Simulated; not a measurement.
## Li3Hg under changes of volume

One of the cells (17.652 Å³/atom); the others are scaled copies at fixed shape and fractional positions:

```
Hg Li
1.0
     0.00000    3.28050    3.28050
     3.28050    0.00000    3.28050
     3.28050    3.28050    0.00000
Hg Li
1 3
Direct
  0.00000 0.00000 0.00000
  0.50000 0.50000 0.50000
  0.75000 0.75000 0.75000
  0.25000 0.25000 0.25000
```

| Item | Value |
| --- | --- |
| Program | unnamed code |
| Functional | PBE |
| Potentials or basis | built-in PAW |
| Cutoff | 420 eV (not typed: the program's choice for these potentials) |
| k mesh | 7 × 7 × 7 |
| Occupations | fermi-dirac, width 0.05 eV |
| Spin | no spin polarisation |

```tsv
volume (Å³/atom)	energy over the lowest point (meV/atom)	pressure (GPa)
16.593	3.85	1.5
16.946	1.26	0.9
17.299	0.03	0.3
17.652	0.00	-0.2
18.005	?	?
18.358	3.08	-1.1
18.711	5.96	-1.5
```

What does the run at 18.005 Å³/atom give?

Energy over the lowest point 1.05 meV/atom; pressure -0.7 GPa.

Worked out: A Birch-Murnaghan fit of order 3 (a polynomial in V^(-2/3)) to the other rows has its minimum at 17.48 Å³/atom with B0 = V·E''(V) = 26 GPa and B' = 4.6. It gives 1.06 meV/atom at 18.005 Å³/atom, against the run's 1.05, and -dE/dV = -0.7 GPa, against -0.7.

Energies are extrapolated to zero smearing.

Timing: 7 timed runs behind this (PBE single point; inputs of 4 atoms) needed 0.7 to 1.1 s of wall time each (median 0.76 s), on 2 threads of Arm Neoverse V2. Launch command: `dft run input.yaml --threads 2 --pin off --max-ram 5120MiB --backend cpu --events-out ev --progress --plain --runs-dir out`. The hosts were shared, so the times are rough. The program was a development build.
